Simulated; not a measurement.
The system is Ge.

```
Ge
1.0
     4.05040    0.00000    0.00000
    -2.02520    3.50775    0.00000
     0.00000    0.00000   10.99336
Ge
4
Cartesian
  2.0252 1.1693 4.5606
  0.0000 2.3385 10.0573
  0.0000 0.0000 5.2488
  0.0000 0.0000 10.7455
```

This isn't the form of Ge at room conditions, which is diamond.

Base run:

```yaml
Program: an electronic-structure code
Functional: r2SCAN
Potentials_or_basis: all-electron LAPW, scalar-relativistic
Cutoff: 295 eV
Density_cutoff: 1181 eV
Basis_error_allowed: 0.002 eV/atom
k_mesh: 8 × 8 × 3
Occupations: fermi-dirac, width 0.05 eV
Spin: no spin polarisation
```

Its results: pressure -1.8 GPa; largest force 0.266 eV/Å.

**Question.** The run is repeated on the same cell with these changes: functional from r2SCAN to LDA. What comes out?

**Answer.** Pressure -2.5 GPa; largest force 0.274 eV/Å.

Not every run made on this cell is shown here.

Wall time of the runs with 4 atoms in the input: LDA band structure, 72 s; r2SCAN band structure, 76 s. They ran on 2 threads of Arm Neoverse V2. This isn't a like-for-like benchmark. The hosts were shared with other jobs. The program was a development build.
